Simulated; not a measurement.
## Symmetry broken, then relaxed in GaP

All numbers below come from DFT PBE, scalar-relativistic, plane waves, PAW. The runs took a 420 eV cutoff, a Γ-centred 6×4×4 mesh and Gaussian smearing (0.05 eV). No spin polarisation. Energies are free energies at this smearing, counted from the undisturbed cell; pressure is positive in compression.

Reference structure (relaxed at this level; this wurtzite form isn't the usual structure):

```yaml
crystal:
  lattice:
    - [-3.88110, 0.00000, 0.00000]
    - [0.00000, 0.00000, -6.39383]
    - [0.00000, -6.72226, 0.00000]
  atoms:
    - { symbol: Ga, position: [0.00000, 0.50005, 0.33333] }
    - { symbol: Ga, position: [0.50000, 0.50005, 0.83333] }
    - { symbol: Ga, position: [0.50000, 0.00005, 0.16667] }
    - { symbol: Ga, position: [0.00000, 0.00005, 0.66667] }
    - { symbol: P, position: [0.00000, 0.12595, 0.33333] }
    - { symbol: P, position: [0.50000, 0.12595, 0.83333] }
    - { symbol: P, position: [0.50000, 0.62595, 0.16667] }
    - { symbol: P, position: [0.00000, 0.62595, 0.66667] }
```

The atoms are displaced (Å, in the unstrained cell):

```csv
atom,ux,uy,uz
Ga1,-0.020,-0.016,-0.025
Ga2,0.020,0.016,0.025
Ga3,-0.022,0.005,0.042
Ga4,0.022,-0.005,-0.042
P5,-0.266,0.008,-0.619
P6,0.266,-0.008,0.619
P7,-0.176,0.051,0.121
P8,0.176,-0.051,-0.121
```

Cell and atoms are then relaxed.

Question: Does the relaxation return to the undisturbed structure?

Answer: Yes (up to a choice of domain or origin): same space group and volume, and an energy 0.0 meV/atom from it. The disturbance itself cost 751.5 meV/atom. The final space group reads P6_3mc (tolerance 0.05 Å) and the volume changes by 0.05 %.

Final structure:

```
CELL_PARAMETERS angstrom
-3.88390 0.00110 0.00001
0.00001 0.00011 -6.39651
0.00190 -6.71814 0.00011
ATOMIC_POSITIONS crystal
Ga 0.00030 0.50003 0.33336
Ga 0.49998 0.49998 0.83333
Ga 0.50002 0.99999 0.16666
Ga 0.99970 0.00002 0.66664
P 0.00014 0.12601 0.33318
P 0.49983 0.12599 0.83319
P 0.50016 0.62598 0.16681
P 0.99987 0.62601 0.66683
```

The relaxation, step by step (energy from the first step; small jumps at an unchanged geometry come where the plane waves are selected anew for the new cell):

```tsv
step	ΔE (meV/atom)	largest force component (eV/Å)	pressure (GPa)
1	0.0	15.965	9.94
2	-445.0	6.148	2.55
3	-639.0	3.142	0.59
4	-727.2	1.206	0.36
5	-751.5	0.017	-0.01
6	-751.5	0.003	0.00
7	-751.5	0.003	0.00
```

Frames along the relaxation (Å, eV/Å):

```xyz
8
Lattice="-3.881 0.000 0.000 0.000 0.000 -6.394 0.000 -6.722 0.000" Properties=species:S:1:pos:R:3:forces:R:3 pbc="T T T" step=1
Ga   -0.020   -2.257   -3.223    0.592   -0.919  -12.179
Ga   -1.920   -5.586   -3.172    1.253    0.393    0.816
Ga   -1.963   -1.115    0.042   -0.411   -1.375   -0.600
Ga    0.022   -4.487   -0.043    3.848    2.818   -0.728
P    -0.266   -2.233   -1.424   -1.052   -0.163   15.965
P    -1.675   -5.610   -0.187   -4.224   -1.208   -2.996
P    -2.116   -1.069   -3.881    1.386   -0.536   -1.667
P     0.176   -4.533   -4.123   -1.391    0.990    1.388
8
Lattice="-3.897 -0.006 0.010 0.016 0.001 -6.408 -0.010 -6.739 0.001" Properties=species:S:1:pos:R:3:forces:R:3 pbc="T T T" step=2
Ga   -0.023   -2.271   -3.294   -0.501   -0.435   -3.356
Ga   -1.904   -5.596   -3.157    0.836    0.246    0.772
Ga   -1.996   -1.150    0.029   -0.632   -0.942   -0.377
Ga    0.066   -4.449   -0.053    1.488    1.195   -0.289
P    -0.247   -2.248   -1.233    0.616   -0.137    6.148
P    -1.755   -5.639   -0.283   -1.873   -0.072   -2.873
P    -2.088   -1.086   -3.933    1.092   -0.437   -1.011
P     0.152   -4.525   -4.101   -1.027    0.581    0.985
8
Lattice="-3.891 -0.007 0.012 0.020 0.002 -6.393 -0.013 -6.724 0.002" Properties=species:S:1:pos:R:3:forces:R:3 pbc="T T T" step=3
Ga   -0.046   -2.268   -3.270   -0.395   -0.096   -1.494
Ga   -1.887   -5.583   -3.111    0.412    0.072    0.502
Ga   -2.019   -1.170    0.002   -0.497   -0.437   -0.029
Ga    0.087   -4.414   -0.051    0.482    0.271    0.275
P    -0.173   -2.245   -1.075    0.725    0.110    3.142
P    -1.808   -5.626   -0.472   -0.805    0.108   -2.272
P    -2.055   -1.106   -3.959    0.672   -0.150   -0.557
P     0.116   -4.493   -4.041   -0.595    0.123    0.434
8
Lattice="-3.880 -0.006 0.006 0.011 -0.003 -6.379 -0.010 -6.706 -0.003" Properties=species:S:1:pos:R:3:forces:R:3 pbc="T T T" step=4
Ga   -0.071   -2.266   -3.260   -0.065    0.111   -0.412
Ga   -1.875   -5.570   -3.079    0.062   -0.051   -0.258
Ga   -2.034   -1.174   -0.008    0.032    0.078    0.083
Ga    0.093   -4.401   -0.032   -0.018   -0.285    0.303
P    -0.098   -2.232   -0.949    0.187    0.146    1.206
P    -1.844   -5.605   -0.672   -0.216    0.079   -0.707
P    -2.026   -1.113   -3.977    0.248    0.065   -0.239
P     0.080   -4.481   -3.996   -0.230   -0.144    0.024
8
Lattice="-3.883 -0.006 0.000 0.000 -0.003 -6.389 -0.010 -6.728 -0.003" Properties=species:S:1:pos:R:3:forces:R:3 pbc="T T T" step=5
Ga   -0.014   -2.244   -3.199    0.010    0.003    0.007
Ga   -1.944   -5.608   -3.196   -0.005   -0.006   -0.006
Ga   -1.948   -1.127   -0.001    0.011    0.003    0.001
Ga    0.001   -4.486   -0.004   -0.001   -0.003    0.005
P    -0.005   -2.245   -0.807   -0.004    0.006    0.009
P    -1.940   -5.612   -0.805   -0.015    0.005   -0.008
P    -1.956   -1.123   -3.998    0.017   -0.006   -0.011
P    -0.002   -4.485   -4.001   -0.014   -0.002    0.003
8
Lattice="-3.884 0.001 0.000 0.000 0.000 -6.397 0.002 -6.718 0.000" Properties=species:S:1:pos:R:3:forces:R:3 pbc="T T T" step=6
Ga   -0.001   -2.240   -3.198    0.002   -0.001   -0.001
Ga   -1.940   -5.598   -3.198    0.001   -0.001   -0.003
Ga   -1.942   -1.119    0.000    0.000    0.001   -0.002
Ga    0.002   -4.479    0.000   -0.002    0.000   -0.001
P     0.000   -2.238   -0.806    0.001    0.000    0.002
P    -1.940   -5.597   -0.806   -0.001    0.000    0.002
P    -1.942   -1.120   -4.004    0.001    0.000    0.001
P     0.002   -4.480   -4.004   -0.001    0.000    0.002
8
Lattice="-3.884 0.001 0.000 0.000 0.000 -6.397 0.002 -6.718 0.000" Properties=species:S:1:pos:R:3:forces:R:3 pbc="T T T" step=7
Ga   -0.001   -2.240   -3.198    0.002   -0.001   -0.001
Ga   -1.940   -5.598   -3.198    0.001   -0.001   -0.003
Ga   -1.942   -1.119    0.000    0.000    0.001   -0.002
Ga    0.002   -4.479    0.000   -0.002    0.000   -0.001
P     0.000   -2.238   -0.806    0.001    0.000    0.002
P    -1.940   -5.597   -0.806   -0.001    0.000    0.002
P    -1.942   -1.120   -4.004    0.001    0.000    0.001
P     0.002   -4.480   -4.004   -0.001    0.000    0.002
```

Cost: 3 runs of about 7.3 core-minutes in all, on AMD EPYC 7R43 (Zen 3) (shared hosts).